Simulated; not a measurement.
Computed with DFT PBE, scalar-relativistic, plane waves, PAW. Settings: cutoff 420 eV, Γ-centred meshes spaced at most about 0.3 Å⁻¹, and about 0.25 Å⁻¹ or finer for metals (2π included), Gaussian smearing. No spin polarisation in the final relaxations.

These are static total energies at zero pressure. Lower structures may exist.

**Question.** Which of these relaxed structures of SiTe₂ is the lowest in energy?
A.

```cif
data_structure
_symmetry_space_group_name_H-M 'P4_2/nmc:1'
_symmetry_Int_Tables_number 137
_cell_length_a 5.2039
_cell_length_b 5.2039
_cell_length_c 6.2622
_cell_angle_alpha 90.000
_cell_angle_beta 90.000
_cell_angle_gamma 90.000
_cell_volume 169.58
loop_
_atom_site_label
_atom_site_type_symbol
_atom_site_symmetry_multiplicity
_atom_site_Wyckoff_symbol
_atom_site_fract_x
_atom_site_fract_y
_atom_site_fract_z
_atom_site_occupancy
Si1 Si 2 b 0.00000 0.00000 0.50000 1
Te1 Te 4 d 0.00000 0.50000 0.84264 1
```

B.

```cif
data_structure
_symmetry_space_group_name_H-M 'Cmmm'
_symmetry_Int_Tables_number 65
_cell_length_a 7.3394
_cell_length_b 9.1329
_cell_length_c 2.8411
_cell_angle_alpha 90.000
_cell_angle_beta 90.000
_cell_angle_gamma 90.000
_cell_volume 190.44
loop_
_atom_site_label
_atom_site_type_symbol
_atom_site_symmetry_multiplicity
_atom_site_Wyckoff_symbol
_atom_site_fract_x
_atom_site_fract_y
_atom_site_fract_z
_atom_site_occupancy
Si1 Si 2 a 0.00000 0.00000 0.00000 1
Te1 Te 4 i 0.50000 0.79528 0.00000 1
```

C.

```cif
data_structure
_symmetry_space_group_name_H-M 'P-3m1'
_symmetry_Int_Tables_number 164
_cell_length_a 3.7969
_cell_length_b 3.7969
_cell_length_c 7.2960
_cell_angle_alpha 90.000
_cell_angle_beta 90.000
_cell_angle_gamma 120.000
_cell_volume 91.09
loop_
_atom_site_label
_atom_site_type_symbol
_atom_site_symmetry_multiplicity
_atom_site_Wyckoff_symbol
_atom_site_fract_x
_atom_site_fract_y
_atom_site_fract_z
_atom_site_occupancy
Si1 Si 1 a 0.00000 0.00000 0.00000 1
Te1 Te 2 d 0.33333 0.66667 0.77689 1
```

D.

```cif
data_structure
_symmetry_space_group_name_H-M 'Pmm2'
_symmetry_Int_Tables_number 25
_cell_length_a 6.0614
_cell_length_b 7.2237
_cell_length_c 6.1685
_cell_angle_alpha 90.000
_cell_angle_beta 90.000
_cell_angle_gamma 90.000
_cell_volume 270.09
loop_
_atom_site_label
_atom_site_type_symbol
_atom_site_symmetry_multiplicity
_atom_site_Wyckoff_symbol
_atom_site_fract_x
_atom_site_fract_y
_atom_site_fract_z
_atom_site_occupancy
Si1 Si 2 g 0.00000 0.17702 0.67008 1
Te1 Te 2 e 0.24595 0.00000 0.36102 1
Te2 Te 1 b 0.00000 0.50000 0.98407 1
Te3 Te 1 b 0.00000 0.50000 0.43975 1
```

**Answer.** C. It has the cadmium iodide type, space group P-3m1 (No. 164); the next, A, with space group P4_2/nmc (No. 137), lies 263 meV/atom higher. Counting Te atoms around Si (those within 1.25 times the shortest such distance or 1.15 times the sum of covalent radii; a plus sign parts nearer from farther groups), the lowest has Si 6 and the next has Si 4+4. Even the lowest lies +0.05 eV/atom against the elements.

Weakly bound directions are ill-defined at this level, which has no dispersion term (P-3m1, Cmmm), and this can change margins and order among such cells. Spin–orbit coupling, which can matter for Te, is left out. The P-3m1 cell at 30.4 Å³/atom was relaxed from a Materials Project cell. Cells relaxed within their symmetry can be saddle points. The part of the Crystallography Open Database at hand lists SiTe2 in space group No. 164; sharing a group (P-3m1) doesn't make a cell the listed structure. Some candidate types were left out of the draw beforehand, so a known form may be missing.

Time and hardware: 4 of the runs behind this (PBE cell relaxation; inputs of 3 to 6 atoms) took 2.6 to 16 min of wall time each, on one thread of Intel Xeon Platinum 8259CL (Skylake/Cascade Lake). Launch command: `dft run input.yaml --threads 1 --pin off --max-ram 2560MiB --backend cpu --events-out ev --progress --plain --runs-dir out`. The hosts were shared, and the program was a development build.
